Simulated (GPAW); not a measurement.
Set up this calculation in GPAW 26.7.0, as an ASE script.

```yaml
Task: single point
Functional: PBE
Potentials_or_basis: GPAW PAW data sets (gpaw-data 1.2.1)
Cutoff: 600 eV
Basis: pw
k_mesh: 9 × 9 × 9
Occupations: gaussian, width 0.015 eV
Spin: no spin polarisation
Maxiter: 150
```

The structure of ZrS lies in POSCAR:

```
ZrS
1.0
    0.0000000000      2.6250000000      2.6250000000
    2.6250000000      0.0000000000      2.6250000000
    2.6250000000      2.6250000000      0.0000000000
Zr S
1 1
Direct
    0.0000000000      0.0000000000      0.0000000000
    0.5000000000      0.5000000000      0.5000000000
```

These files were run (other wordings do the same):

run.py

```python
from ase.dft.bandgap import bandgap
from ase.io import read, write
from ase.units import GPa
from gpaw import GPAW, PW

atoms = read('POSCAR')

calc = GPAW(mode=PW(600),
            xc='PBE',
            kpts={'size': (9, 9, 9), 'gamma': True},
            occupations={'name': 'methfessel-paxton', 'order': 0, 'width': 0.015},
            nbands=19,
            convergence={'density': 1e-05, 'energy': 1e-05},
            maxiter=150,
            txt='gpaw.txt')
atoms.calc = calc
energy = atoms.get_potential_energy()
forces = atoms.get_forces()
stress = atoms.get_stress()
calc.write('gs.gpw')
write('result.traj', atoms)
print(f'Energy: {energy:.6f} eV')
print('Forces (eV/A):')
print(forces.round(4))
print('Stress (GPa):', (stress / GPa).round(3))
print('Fermi level:', round(calc.get_fermi_level(), 4), 'eV')
print(f'Gap: {bandgap(calc)[0]:.4f} eV, direct: {bandgap(calc, direct=True)[0]:.4f} eV')
```

Potentials or basis: GPAW PAW data sets (gpaw-data 1.2.1), pw.

Run with:

```console
$ OMP_NUM_THREADS=1 python run.py
```

Results of the run:

The pressure is -2.3 GPa and the band gap on the k mesh is none (metal or under the smearing width).

It took 14 s on 1 thread of Arm Neoverse V2 (shared host), peak memory 0.15 GiB.
